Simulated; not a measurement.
**ZrS: one crystal by all-electron and frozen-core methods**

The same cell of ZrS is computed with full-potential LAPW, frozen-core PAW and datasets made for this crystal, to set the results side by side.

Computed with an electronic-structure code (DFT PBE, scalar-relativistic, unless a step's input says otherwise).

### 1 The system as given

Symmetry: P4/nmm, No. 129, tetragonal system. The conventional cell has a = 3.588 Å, b = 3.588 Å, c = 5.599 Å, α = 90.00°, β = 90.00°, γ = 90.00°. Around Zr (site symmetry 4mm) lie 6 S at 2.62 to 2.88 Å. S (site symmetry 4mm) has 6 Zr at 2.62 to 2.88 Å as nearest neighbours.

Structure file:

```
Zr S
1.0
     3.58774    0.00000    0.00000
     0.00000    3.58774    0.00000
     0.00000    0.00000    5.59907
Zr S
2 2
Cartesian
  0.0000 1.7939 4.5736
  1.7939 0.0000 1.0254
  0.0000 1.7939 1.6905
  1.7939 0.0000 3.9086
```

The cell is one relaxed in the Materials Project, used as it stands.

Atoms are numbered in the order of the input: Zr1, Zr2, S3, S4.

### 2 Full-potential LAPW

input.yaml

```yaml
crystal:
  lattice:
    - [3.5877431, 0.0, 0.0]
    - [0.0, 3.5877431, 0.0]
    - [0.0, 0.0, 5.59907478]
  atoms:
    - { symbol: Zr, position: [0.0, 0.5, 0.81685815] }
    - { symbol: Zr, position: [0.5, 0.0, 0.18314185] }
    - { symbol: S, position: [0.0, 0.5, 0.30192488] }
    - { symbol: S, position: [0.5, 0.0, 0.69807512] }
kpoints:
  mp_grid: { grid: [10, 10, 7] }
  band_path:
    path:
      - [0.0, 0.0, 0.0]
      - [0.0, 0.5, 0.0]
      - [0.5, 0.5, 0.0]
      - [0.0, 0.0, 0.0]
      - [0.0, 0.0, 0.5]
      - [0.0, 0.5, 0.5]
      - [0.5, 0.5, 0.5]
      - [0.0, 0.0, 0.5]
      - [0.0, 0.5, 0.0]
    npoints: 8
scf:
  occupations: { method: fermi_dirac, width: 0.05 }
hamiltonian:
  xc: pbe
  pseudopotentials: { kind: all_electron, lapw: { basis_error: 0.001 } }
output:
  forces: true
  stress: true
  eigenvalues: true
  populations: true
  dos: { projected: true, de: 0.2, e_range: [-14, 8] }
```

Standard output:

```text
Zr: projections on atomic orbitals take those of the free atom 1s2 2s2 2p6 3s2 3p6 3d10 4s2 4p6 4d2 5s2, of charge +0.00 (hamiltonian.pseudopotentials.projection_atoms)
S: projections on atomic orbitals take those of the free atom 1s2 2s2 2p6 3s2 3p4, of charge +0.00 (hamiltonian.pseudopotentials.projection_atoms)
LAPW: plane waves up to 7.462 Å⁻¹, error target 1.0e-3 eV per atom; small_component_spin mean_spin; S in spheres of 1.183 Å, 14 of its electrons in bands, Dirac shells []; Zr in spheres of 1.439 Å, 28 of its electrons in bands, Dirac shells []
Engine: dft
Pseudopotentials: kind: all_electron
Pseudopotential: Zr, LAPW, valence charge 28, Koelling and Harmon's equation, gaussian nucleus
Pseudopotential: S, LAPW, valence charge 14, Koelling and Harmon's equation, gaussian nucleus
Functional definition: PBE
  parameter kappa = 0.804
  parameter beta = 0.06672455060314922
  exchange = pbe_x(kappa = kappa, mu = beta*pi^2/3)
  correlation = pbe_c(beta = beta)
Crystal: 4 atoms, lattice volume = 72.071 Å³
Basis set: ecut = 212.13294566870394 eV, 497 PW (Γ), exchange–correlation at level 2
Bands: 51, of which v1, the nominal top of the filled ones, is band 42 counted from 1 (41 counted from 0)
Symmetry: 16 space group operations
Space group: P4/nmm (ITA 129), of the structure as read, at distance tolerance 4.2e-5 Å
k-points: 84 of 700
Non-local potential: Zr, projectors of the file, none
Non-local potential: S, projectors of the file, none
Initial density: superposition of atomic densities (chi_scale 0.1, normalization cell, long waves kept (reshape's long-wave potential 0.08 eV rms))
Initial wavefunctions: plane waves of lowest kinetic energy (no species holds an atomic orbital)
Functional: x = pbe(κ = 0.804, μ = 0.2195149727645171), c = pbe(β = 0.06672455060314922)
iter 1 solved again at ethr=1.68e-3 eV; its pass at ethr=1.00e-1 eV (dr2=1.41e0 eV) is discarded
SCF iter   1: F=—  HF=-217585.919679 eV  |F-HF|=—  |Δ(HF+E_count)|=         —  Δρ=2.77e-2  dr2=1.41e0  ethr=1.68e-3  ⟨swp⟩=2.0  Hψ=27119  notcnv=0
preconditioner: auto → Kerker (q_TF=auto, 2.799 Å⁻¹)  [metal: Δε(μ)=0.023 eV  Ē_g=9.136 eV  σ=0.050 eV  W_gap=0.11  n_scr=28 (ndim 8)  ℏωp=19.6 eV  f_vac=0.000  D(μ)=2.91/eV (n_scr^D=20)]
SCF iter   2: F=—  HF=-217585.650268 eV  |F-HF|=—  |Δ(HF+E_count)|=   2.69e-1  Δρ=1.71e-2  dr2=7.81e-1  ethr=1.68e-3  ⟨swp⟩=2.0  Hψ=13221  notcnv=0
SCF iter   3: F=—  HF=-217585.549032 eV  |F-HF|=—  |Δ(HF+E_count)|=   1.01e-1  Δρ=1.03e-2  dr2=2.87e-1  ethr=9.30e-4  ⟨swp⟩=2.0  Hψ=13130  notcnv=0
iter 4 solved again at ethr=1.95e-5 eV; its pass at ethr=3.42e-4 eV (dr2=1.64e-2 eV) is discarded
SCF iter   4: F=—  HF=-217585.489187 eV  |F-HF|=—  |Δ(HF+E_count)|=   5.98e-2  Δρ=2.62e-3  dr2=1.63e-2  ethr=1.95e-5  ⟨swp⟩=2.0  Hψ=21759  notcnv=0
SCF iter   5: F=—  HF=-217585.486802 eV  |F-HF|=—  |Δ(HF+E_count)|=         —  Δρ=9.86e-4  dr2=1.04e-3  ethr=1.94e-5  ⟨swp⟩=2.6  Hψ=13100  notcnv=0
the basis was enlarged: its passes take 1.2 MiB over the memory plan, 1 of 1 planned eigensolver slots
SCF iter   6: F=—  HF=-217585.486854 eV  |F-HF|=—  |Δ(HF+E_count)|=   5.17e-5  Δρ=4.26e-4  dr2=1.60e-4  ethr=1.23e-6  ⟨swp⟩=2.3  Hψ=13026  notcnv=0
SCF iter   7: F=—  HF=-217585.486918 eV  |F-HF|=—  |Δ(HF+E_count)|=   6.45e-5  Δρ=9.15e-5  dr2=1.18e-5  ethr=1.90e-7  ⟨swp⟩=3.0  Hψ=13324  notcnv=0
SCF iter   8: F=—  HF=-217585.486918 eV  |F-HF|=—  |Δ(HF+E_count)|=   5.56e-7  Δρ=5.32e-5  dr2=3.40e-6  ethr=1.40e-8  ⟨swp⟩=3.0  Hψ=13396  notcnv=0
SCF iter   9: F=—  HF=-217585.486917 eV  |F-HF|=—  |Δ(HF+E_count)|=   3.73e-7  Δρ=1.65e-5  dr2=3.47e-7  ethr=4.05e-9  ⟨swp⟩=2.1  Hψ=13011  notcnv=0
SCF iter  10: F=-217585.486917 eV  HF=-217585.486917 eV  |F-HF|=2.40e-8  |Δ(HF+E_count)|=   4.34e-9  Δρ=4.32e-6  dr2=1.84e-8  ethr=4.13e-10  ⟨swp⟩=2.0  Hψ=12997  notcnv=0
SCF 1 converged in 10 iterations: F = -217585.486917 eV  dr2 = 1.84e-8
NSCF: frozen V_eff on 65 k-points
SCF converged after 10 iterations
Free energy (F): -217585.486917 eV
Harris-Foulkes:  -217585.486917 eV  (|F-HF|=2.40e-8)
Internal energy: -217585.462134 eV  (E = F + TS)
E sigma→0 (E₀):  -217585.474526 eV
Entropy (-TS):   -0.024784 eV (-6.196 meV/atom)
Fermi energy:    15.882465 eV
--- Per-component energies (eV) ---
  E_band       = -9112.184989
  E_kinetic    = 224123.317286
  E_xc         = -7622.571037
  E_electrostatic = -434086.208383  (all electrons and nuclei)
  E_smearing   = -0.024784  (= −TS)
  E_closure    = 0.000000  (closes the sum)
  E_atoms      = -217556.787963  (free atoms, spherical and without spin; not in F)
  Σ components = -217585.486917   (vs F -217585.486917, Δ=0.00e0)
  Basis errors (estimates in eV, not in F): energy 3.4e-4 per atom: plane waves 2.9e-4 (1.6e-4 summed), levels above the bands 5.0e-41, relativity 9.2e-8, radial functions 4.6e-5, core shells 3.0e-7; eigenvalues (radial functions only) 1.1e-6; not estimated: angular momenta, meshes, grids; target (lapw.basis_error) 1.0e-3; muffin-tin radii S 1.183 Å, Zr 1.439 Å
--- Forces (eV/Å), atoms counted from 1 ---
  atom   1  Zr     0.00000000     0.00000000    -0.09386668
  atom   2  Zr     0.00000000     0.00000000     0.09386668
  atom   3  S      0.00000000     0.00000000    -0.08660396
  atom   4  S      0.00000000     0.00000000     0.08660396
  max |Σ_I F_I| component: 0.00e0 eV/Å
--- Stress (GPa, compression-positive) ---
        0.560567       0.000000       0.000000
        0.000000       0.560567       0.000000
        0.000000       0.000000      -0.831523
  P = ⅓ Tr σ = 0.0965 GPa (0.965 kbar)
--- Band table (eV; the first three rows and the last of 84) ---
  k-point 0: bands = ["-296.5842", "-296.5842", "-296.5842", "-296.5842", "-296.5630", "-296.5630", "-191.1009", "-191.1009", "-153.7460", "-153.7460", "-153.7413", "-153.7413", "-153.7354", "-153.7354", "-153.7165", "-153.7165", "-153.7165", "-153.7165", "-135.8840", "-135.8839", "-135.8685", "-135.8685", "-135.8685", "-135.8685", "-33.7246", "-33.6440", "-11.9248", "-11.8158", "-11.8158", "-11.6126", "-11.6059", "-11.6059", "0.3994", "1.5563", "9.5015", "11.8242", "11.8242", "12.3234", "12.7051", "12.7180", "12.7180", "14.9059", "15.7402", "15.7402", "15.9715", "16.6725", "17.3713", "17.4082", "17.7673", "19.4447", "19.4447"]
  k-point 1: bands = ["-296.5842", "-296.5842", "-296.5842", "-296.5842", "-296.5630", "-296.5630", "-191.1009", "-191.1009", "-153.7460", "-153.7460", "-153.7413", "-153.7413", "-153.7354", "-153.7354", "-153.7165", "-153.7165", "-153.7165", "-153.7165", "-135.8840", "-135.8839", "-135.8685", "-135.8685", "-135.8685", "-135.8685", "-33.7243", "-33.6443", "-11.9184", "-11.8146", "-11.8146", "-11.6221", "-11.6071", "-11.6071", "0.4619", "1.5389", "9.3794", "11.7446", "11.7446", "11.9680", "12.7492", "12.7931", "12.7931", "14.8069", "15.7933", "15.7933", "15.9959", "17.1313", "17.3329", "17.6346", "18.0972", "19.5228", "19.5228"]
  k-point 2: bands = ["-296.5842", "-296.5842", "-296.5842", "-296.5842", "-296.5630", "-296.5630", "-191.1009", "-191.1009", "-153.7460", "-153.7460", "-153.7413", "-153.7413", "-153.7354", "-153.7354", "-153.7165", "-153.7165", "-153.7165", "-153.7165", "-135.8840", "-135.8839", "-135.8685", "-135.8685", "-135.8685", "-135.8685", "-33.7235", "-33.6451", "-11.9023", "-11.8118", "-11.8118", "-11.6452", "-11.6100", "-11.6100", "0.6225", "1.4799", "9.1343", "11.3272", "11.6022", "11.6022", "12.8622", "12.9204", "12.9204", "14.5771", "15.9294", "15.9294", "16.0559", "17.2417", "17.4468", "18.7445", "19.0494", "19.6974", "19.6974"]
  k-point 83: bands = ["-296.5842", "-296.5842", "-296.5842", "-296.5842", "-296.5630", "-296.5630", "-191.1009", "-191.1009", "-153.7460", "-153.7460", "-153.7413", "-153.7413", "-153.7354", "-153.7354", "-153.7165", "-153.7165", "-153.7165", "-153.7165", "-135.8839", "-135.8839", "-135.8685", "-135.8685", "-135.8685", "-135.8685", "-33.6581", "-33.6581", "-12.0382", "-12.0382", "-11.7503", "-11.7503", "-11.7297", "-11.7297", "1.6703", "1.6703", "9.4775", "9.4775", "10.3709", "10.3709", "11.4436", "11.4436", "14.0487", "14.0487", "18.3454", "18.3454", "18.9837", "18.9837", "19.6266", "19.6266", "19.8871", "19.8871", "21.5206"]
--- Löwdin populations: 4 sites ---
  site symbol       q [e]
     0     Zr     39.6516
     1     Zr     39.6516
     2      S     16.2229
     3      S     16.2229
  spilling = 0.002241 (of n_electrons = 112.000000)
```

It took 87 s on 1 thread, shared host.

In short: pressure 0.10 GPa; no gap; largest force 0.094 eV/Å.

Levels at the path's labelled points, in eV from the Fermi level:

```tsv
point	band 39	band 40	band 41	band 42	band 43	band 44	band 45
Γ	-3.18	-3.16	-3.16	-0.98	-0.14	-0.14	0.09
X	-4.92	-4.92	0.06	0.06	0.58	0.58	0.96
M	-4.48	-4.48	-2.30	-2.30	1.38	1.38	2.88
Γ	-3.18	-3.16	-3.16	-0.98	-0.14	-0.14	0.09
Z	-2.89	-2.88	-2.88	-1.54	0.19	0.19	0.24
R	-4.98	-4.98	-0.11	-0.11	1.54	1.54	1.80
A	-4.43	-4.43	-1.81	-1.81	2.48	2.48	3.10
Z	-2.89	-2.88	-2.88	-1.54	0.19	0.19	0.24
X	-4.92	-4.92	0.06	0.06	0.58	0.58	0.96
```

States per cell, counted by energy window (eV from the Fermi level, on a grid of 0.20 eV):

```tsv
from	to	total	Zr 4d	S 3p
-10	-9	0.00	0.00	0.00
-9	-8	0.00	0.00	0.00
-8	-7	0.21	0.04	0.13
-7	-6	3.17	0.61	2.21
-6	-5	2.80	0.70	1.90
-5	-4	4.82	1.06	3.56
-4	-3	0.99	0.23	0.72
-3	-2	0.29	0.22	0.05
-2	-1	1.79	1.52	0.17
-1	0	1.62	1.30	0.18
0	1	2.43	1.99	0.21
1	2	4.41	3.49	0.33
2	3	3.93	3.05	0.33
3	4	3.27	2.15	0.53
4	5	3.23	1.72	0.69
```

### 3 Frozen-core PAW

Edit input.yaml of step 2 so:

```diff
@@ -28,3 +28,3 @@
   xc: pbe
-  pseudopotentials: { kind: all_electron, lapw: { basis_error: 0.001 } }
+  pseudopotentials: { kind: paw }
 output:
@@ -33,3 +33,5 @@
   eigenvalues: true
+  efg: { contact_densities: true }
   populations: true
+  bader: true
   dos: { projected: true, de: 0.2, e_range: [-14, 8] }
```

Standard output, shortened:

```text
Zr: output.efg is read without spin–orbit coupling, which moves field gradients at and beside such atoms by some per cent and up to a factor of two; PAW files take it under magnetization.noncollinear and magnetization.spin_orbit
[...]
Pseudopotentials: kind: paw
Pseudopotential: Zr, paw, valence charge 12, recommended cutoff 420 eV (normal)
Pseudopotential: S, paw, valence charge 6, recommended cutoff 420 eV (normal)
[... 1 set-up line as earlier in the session ...]
[...]
Crystal: 4 atoms, lattice volume = 72.071 Å³
Basis set: ecut = 420 eV, 1407 PW (Γ), exchange–correlation on 48×48×80 points (8 copies of the dense FFT grid, shifted against one another)
Bands: 22, of which v1, the nominal top of the filled ones, is band 18 counted from 1 (17 counted from 0)
[... 2 set-up lines as earlier in the session ...]
k-points: 84 of 700
[...]
  atom   2  Zr V_zz =    +4.107322   η = 0.0000   by run symmetry: allowed
            electrostatic potential = -5927.398806 V   contact ρ = 490507.849562 e/Å³
  atom   3  S  V_zz =    +2.148275   η = 0.0000   by run symmetry: allowed
            electrostatic potential = -1639.265658 V   contact ρ = 19765.021792 e/Å³
  atom   4  S  V_zz =    +2.148275   η = 0.0000   by run symmetry: allowed
            electrostatic potential = -1639.265658 V   contact ρ = 19765.021792 e/Å³
--- Band table (eV; the first three rows and the last of 84) ---
[... band rows left out ...]
[...]
--- Löwdin populations: 4 sites ---
  site symbol       q [e]
     0     Zr     11.6716
     1     Zr     11.6716
     2      S      6.1975
     3      S      6.1975
  spilling = 0.007272 (of n_electrons = 36.000000)
--- Bader charges: 4 sites ---
  site symbol  charge [e]  shift [e]
     0     Zr      1.3793     0.0008
     1     Zr      1.3793     0.0008
     2      S     -1.3793     0.0008
     3      S     -1.3793     0.0008
  estimated error of the sums over rays = 6.9e-4 e
```

It took 36 s on 1 thread, shared host.

Read from it: pressure 0.06 GPa; no gap; largest force 0.095 eV/Å; Vzz Zr1 4.11 (η = 0.00), S3 2.15 (η = 0.00) (10²¹ V/m²).

```tsv
atom	Bader charge (e)	basin volume (Å³)
Zr1	+1.38	15.07
S3	-1.38	20.97
```

### 4 Datasets made for this crystal

Edit input.yaml of step 3 so:

```diff
@@ -28,3 +28,3 @@
   xc: pbe
-  pseudopotentials: { kind: paw }
+  pseudopotentials: { kind: all_electron, datasets: crystal }
 output:
@@ -34,4 +34 @@
   efg: { contact_densities: true }
-  populations: true
-  bader: true
-  dos: { projected: true, de: 0.2, e_range: [-14, 8] }
```

Standard output, shortened:

```text
[...]
band count auto-derived: 29 (N_el = 36.0; filled up to band 18; 22 by the electrons, moments and atoms)
Zr: output.efg is read without spin–orbit coupling, which moves field gradients at and beside such atoms by some per cent and up to a factor of two; PAW files take it under magnetization.noncollinear and magnetization.spin_orbit
[...]
[... 1 set-up line as earlier in the session ...]
Pseudopotential: Zr, paw, valence charge 12, recommended cutoff 240 eV (normal), Koelling and Harmon's equation, gaussian nucleus
Pseudopotential: S, paw, valence charge 6, recommended cutoff 240 eV (normal), Koelling and Harmon's equation, gaussian nucleus
[... 1 set-up line as earlier in the session ...]
[...]
Crystal: 4 atoms, lattice volume = 72.071 Å³
Basis set: ecut = 240 eV, 635 PW (Γ), exchange–correlation on 40×40×60 points (8 copies of the dense FFT grid, shifted against one another)
[...]
--- Stress (GPa, compression-positive) ---
        0.562187       0.000000       0.000000
        0.000000       0.562187       0.000000
        0.000000       0.000000      -0.830662
  P = ⅓ Tr σ = 0.0979 GPa (0.979 kbar)
--- PAW observables at the nuclei: V_zz in 10²¹ V/m², potentials from the cell's mean, atoms counted from 1 ---
  atom   1  Zr V_zz =    +4.064465   η = 0.0000   by run symmetry: allowed
            electrostatic potential = -5927.406300 V   contact ρ = 490574.671668 e/Å³
  atom   2  Zr V_zz =    +4.064465   η = 0.0000   by run symmetry: allowed
            electrostatic potential = -5927.406300 V   contact ρ = 490574.671668 e/Å³
  atom   3  S  V_zz =    +2.146819   η = 0.0000   by run symmetry: allowed
            electrostatic potential = -1639.135512 V   contact ρ = 19783.111711 e/Å³
  atom   4  S  V_zz =    +2.146819   η = 0.0000   by run symmetry: allowed
            electrostatic potential = -1639.135512 V   contact ρ = 19783.111711 e/Å³
--- Band table (eV; the first three rows and the last of 84) ---
[... band rows left out ...]
[...]
```

Wall time 43 s (1 thread, shared host).

This run gives: pressure 0.10 GPa; no gap; largest force 0.094 eV/Å; Vzz Zr1 4.06 (η = 0.00), S3 2.15 (η = 0.00) (10²¹ V/m²).

```tsv
atom	contact density (e/Å³)
Zr1	490574.7
S3	19783.11
```

### 5 Side by side

| method | pressure (GPa) | largest force (eV/Å) | Vzz Zr1 (10²¹ V/m²) | Vzz S3 (10²¹ V/m²) | SCF cycles, all passes |
| --- | --- | --- | --- | --- | --- |
| LAPW | 0.10 | 0.094 | – | – | 10 |
| PAW | 0.06 | 0.095 | 4.11 | 2.15 | 6 |
| crystal datasets | 0.10 | 0.094 | 4.06 | 2.15 | 9 |

### 6 Outcome

```
           quantity                                               value
           pressure      LAPW 0.10, PAW 0.06, crystal datasets 0.10 GPa
         gap (LAPW)                                                none
      largest force  LAPW 0.094, PAW 0.095, crystal datasets 0.094 eV/Å
Bader charges (PAW)                               Zr1 +1.38, S3 -1.38 e
```

The pressure is within half a GPa of zero, so the volume is close to equilibrium at this level. Bands cross the Fermi level: the crystal is a metal at this level. Within 0.3 eV of the Fermi level the largest projected share is Zr 4d (87 %). The projection holds only the free atom's occupied shells (Zr 5s, Zr 4d, S 3s, S 3p in this range). The field gradient at Zr1, the largest by crystal datasets, is 4.11 by PAW and 4.06 by crystal datasets (10²¹ V/m²), within 5 %. Spin–orbit coupling is left out, which moves gradients at and beside heavy atoms by some per cent and at worst by a factor of two. PAW lies -0.04 GPa from LAPW in pressure. The forces differ by at most 2 meV/Å in a component, on a largest force of 0.094 eV/Å. The price, with the outputs that each input asks for: 87 s for LAPW against 36 s for PAW, about 2.4 to one.
